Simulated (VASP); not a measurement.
# ZrO₂: electric field gradients, by potentials

ZrO₂, P2_1/c (no. 14), 12 atoms in the cell.

| Potentials | Vzz of O (V/Å²) | Vzz of Zr (V/Å²) | Time (s) |
|---|---|---|---|
| Zr_sv, O | 9.27 | 51.68 | 189 |
| Zr_sv_GW, O_GW | 9.76 | 51.52 | 239 |
| Zr_sv, O_h | 9.36 | 51.70 | 171 |

Limits: The O sites differ; the column shows the first in the POSCAR.

## Input of the first row

INCAR:
```
  GGA = PE
  PREC = Accurate
  ENCUT = 950
  EDIFF = 1E-7
  LREAL = False
  LASPH = True
  ALGO = Normal
  NELM = 120
  LWAVE = False
  LCHARG = False
  ISMEAR = 0
  SIGMA = 0.02
  KPAR = 4
  LEFG = True
  QUAD_EFG = -176 -25.58
```

KPOINTS:
```
k-points
0
Gamma
  5 5 5
```

POSCAR:
```
ZrO2
1.0
    5.1487000000      0.0000000000      0.0000000000
    0.0000000000      5.2023000000      0.0000000000
   -0.8477618041      0.0000000000      5.2551587544
Zr O
4 8
Direct
    0.2762000000      0.4603000000      0.7090000000
    0.7238000000      0.9603000000      0.7910000000
    0.7238000000      0.5397000000      0.2910000000
    0.2762000000      0.0397000000      0.2090000000
    0.0694000000      0.1685000000      0.8463000000
    0.9306000000      0.6685000000      0.6537000000
    0.9306000000      0.8315000000      0.1537000000
    0.0694000000      0.3315000000      0.3463000000
    0.4490000000      0.7441000000      0.9792000000
    0.5510000000      0.2441000000      0.5208000000
    0.5510000000      0.2559000000      0.0208000000
    0.4490000000      0.7559000000      0.4792000000
```

Commands:
```
cat potpaw_PBE.64/Zr_sv/POTCAR potpaw_PBE.64/O/POTCAR > POTCAR
mpirun -np 4 vasp_std > vasp.out
```

Changes of the last row against the first:
```
- cat potpaw_PBE.64/Zr_sv/POTCAR potpaw_PBE.64/O/POTCAR > POTCAR
+ cat potpaw_PBE.64/Zr_sv/POTCAR potpaw_PBE.64/O_h/POTCAR > POTCAR
```

VASP 6.6.1 took 189 s on 4 cores (Intel Xeon 6975P-C (Granite Rapids)), a shared host.
